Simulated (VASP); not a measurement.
RbFeF3 in VASP: convergence with ENAUG

Input of the first run (ENAUG 300); the others differ in this setting and in those tied to it:

INCAR

```
SYSTEM = RbFeF3
PREC     = Medium         ! precision mode
ENCUT    = 520            ! plane-wave cutoff, eV
EDIFF    = 1E-6           ! SCF threshold, eV
ISMEAR   = 0              ! smearing method
SIGMA    = 0.02           ! smearing width, eV
LREAL    = .False.        ! projectors in reciprocal space
LASPH    = .True.         ! aspherical terms in the spheres
NELM     = 150            ! most SCF steps
ALGO     = Normal         ! electronic algorithm
ISIF     = 2              ! what is computed and relaxed
LWAVE    = .False.        ! write WAVECAR
LCHARG   = .False.        ! write CHGCAR
ISPIN    = 2              ! spin polarisation
MAGMOM   = 0 3 0 0 0      ! initial moments
LORBIT   = 11             ! projections on sites
LMAXMIX  = 4              ! l up to which the mixer works
GGA      = PE             ! functional
ENAUG    = 300
```

Contents of KPOINTS:

```
regular mesh
0
Gamma
  5 5 5
  0 0 0
```

POSCAR

```
RbFeF3
1.0
    4.2206950000      0.0000000000      0.0000000000
    0.0000000000      4.2206950000      0.0000000000
    0.0000000000      0.0000000000      4.2206950000
Rb Fe F
1 1 3
Direct
    0.0009050000      0.0007730000     -0.0059930000
    0.5041820000      0.5025100000      0.5012020000
    0.5002080000      0.4961730000      0.0044960000
    0.4981320000      0.0036610000      0.5001260000
    0.0021790000      0.5003090000      0.5035770000
```

Potentials or basis: VASP PAW PBE potentials, release 64 (Rb_sv, Fe, F).

Launch:

```console
$ cat potpaw_PBE.64/Rb_sv/POTCAR potpaw_PBE.64/Fe/POTCAR potpaw_PBE.64/F/POTCAR > POTCAR
$ mpirun -np 1 vasp_std > vasp.out
```

The cell isn't the ideal one: atoms moved at random, drawn with an rms of 0.02 Å.

The cell comes from a database or a generator and needn't be the stable form of this composition.

Hardware: 1 thread of Intel(R) Xeon(R) Platinum 8488C (Sapphire Rapids), on a shared host.

```csv
ENAUG,"energy less the tightest run, at zero smearing (meV/atom)",pressure (GPa),largest force (eV/Å),SCF cycles,CPU time (s),peak memory (GiB)
300,-3.43,-0.50,0.109,21,95,0.25
400,-0.64,-0.25,0.092,21,97,0.26
500,-1.76,-0.45,0.136,21,96,0.26
700,-0.37,-0.39,0.117,21,94,0.25
900,-0.17,-0.41,0.119,21,90,0.26
1200,-0.07,-0.39,0.119,21,95,0.27
1600,0.00,-0.38,0.116,21,95,0.3
```

Against the tightest run, the energy stays within 1 meV/atom from 700 on; the pressure stays within 0.1 GPa from 500 on; the largest force stays within 0.005 eV/Å from 700 on. The tightest run that finished is the yardstick and may itself not be fully converged.

Caveat, for the tightest run too: a cell with one magnetic atom can't hold antiferromagnetic order, which such compounds often take.
